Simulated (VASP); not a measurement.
## GeI2 under changes of volume

One of the cells (34.102 Å³/atom); the others are scaled copies at fixed shape and fractional positions:

```
I Ge
1.0
     4.15735    0.00000    0.00000
    -2.07868    3.60037    0.00000
     0.00000    0.00000    6.83497
I Ge
2 1
Cartesian
  2.0787 1.2001 5.1262
  0.0000 2.4002 1.7087
  0.0000 0.0000 0.0000
```

| Property | Result |
| --- | --- |
| Program | VASP 6.6.1 |
| Functional | PBE |
| Potentials or basis | VASP PAW PBE potentials, release 64 (I, Ge_d) |
| Cutoff | 520 eV |
| k mesh | 8 × 8 × 4 |
| Occupations | fermi-dirac, width 0.05 eV |
| Spin | no spin polarisation |

```csv
volume (Å³/atom),energy over the lowest point (meV/atom),pressure (GPa),gap on the mesh (eV),largest force (eV/Å)
31.427,105.11,7.1,1.80,0.856
32.096,77.84,6.0,1.83,0.717
32.765,54.98,5.0,1.86,0.588
34.102,20.89,3.2,1.91,0.354
34.771,?,?,?,?
35.439,0.00,1.8,1.95,0.148
```

Task: What does the run at 34.771 Å³/atom give?

Result: Energy over the lowest point 8.95 meV/atom; pressure 2.5 GPa; gap on the mesh 1.93 eV; largest force 0.247 eV/Å.

Worked out: A Birch-Murnaghan fit of order 3 (a polynomial in V^(-2/3)) to the other rows has no minimum within the range. It gives 8.94 meV/atom at 34.771 Å³/atom, against the run's 8.95, and -dE/dV = 2.5 GPa, against 2.5. A straight line through the other rows of the gap, of slope 1.25 eV per unit of ln V, gives 1.93 eV, against the run's 1.93.

Energies are extrapolated to zero smearing.

Caveats: spin-orbit coupling is left out, which moves the levels of the heavy elements; the cell's inner coordinates are idealised or old, which leaves forces on the atoms; this functional lacks dispersion, which binds the layers, so the pressure and a relaxed spacing across them are unreliable.

A mesh can miss the band edges.

Timing: 6 timed runs behind this (PBE equation of state; inputs of 3 atoms) needed 33 to 62 s of wall time each (median 54 s), on one MPI rank of Intel Xeon Platinum 8559C (Emerald Rapids). Launch command: `mpirun -np 1 vasp_std > vasp.out`. The hosts were shared, so the times are rough.
